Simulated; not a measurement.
Band structure of LaF₃

```
La F
1.0
    -1.88450    1.88450    3.28800
     1.88450   -1.88450    3.28800
     1.88450    1.88450   -3.28800
La F
1 3
Direct
  0.00000 0.00000 0.00000
  0.25000 0.75000 0.50000
  0.75000 0.25000 0.50000
  0.50000 0.50000 0.00000
```

Atom numbers follow the list: La1, F2, F3, F4.

The cell comes from COD entry 1532322, which wasn't checked; take it as a given geometry.

No spin–orbit coupling, which matters for the heavy atoms here.

Level of theory: DFT, PBE, all-electron LAPW, scalar-relativistic.

Settings: a Γ-centred 9×9×9 k mesh, Fermi–Dirac smearing of 0.01 eV, basis error target 1 meV/atom, no spin polarisation.

Points in fractions of the reciprocal vectors of this cell: Γ (0, 0, 0), X (0, 0, 0.5), P (0.25, 0.25, 0.25), N (0, 0.5, 0), M (0.5, 0.5, -0.5), S (0.332, 0.668, -0.332), S0 (-0.332, 0.332, 0.332). The path joins them by straight lines in the order Γ–X–P–N–Γ–M–S–S0–Γ; legs that retrace an earlier one aren't tabulated. Energies are in eV from the top of the valence band.

(1) Is there a gap, and where are the band edges?

(2) List the levels between -5 and 5 eV at the symmetry points.

Results:

(1) 5.39 eV, direct at X (0, 0, 0.5).

(2) 
Γ: -3.80 (×2), -3.60, -2.89, -2.28 (×2), -0.33 (×2), -0.03
X: -3.62, -3.22, -2.94, -2.30, -1.39, -1.32, -1.09, -0.51, 0.00
P: -4.26, -2.55 (×2), -2.47, -1.36, -1.35, -0.88 (×2), -0.13
N: -4.09, -3.51, -2.97, -2.16, -2.04, -1.74, -1.25, -1.02, -0.20
M: -3.00, -2.80 (×2), -2.38, -1.65 (×2), -0.93 (×2), -0.86
S: -3.59, -3.02, -2.81, -2.59, -2.27, -1.89, -1.03, -0.70, -0.32
S0: -3.59, -3.02, -2.81, -2.59, -2.27, -1.89, -1.03, -0.70, -0.32

Run time: the run behind this (4 atoms in its input) needed 35 s on one thread of AMD EPYC 7R13 (Zen 3), with a peak memory of 0.54 GiB. Command: `dft run input.yaml --threads 1 --pin off --max-ram 3072MiB --backend cpu --events-out ev --progress --plain --runs-dir out`. The host was shared, and the program was a development build.
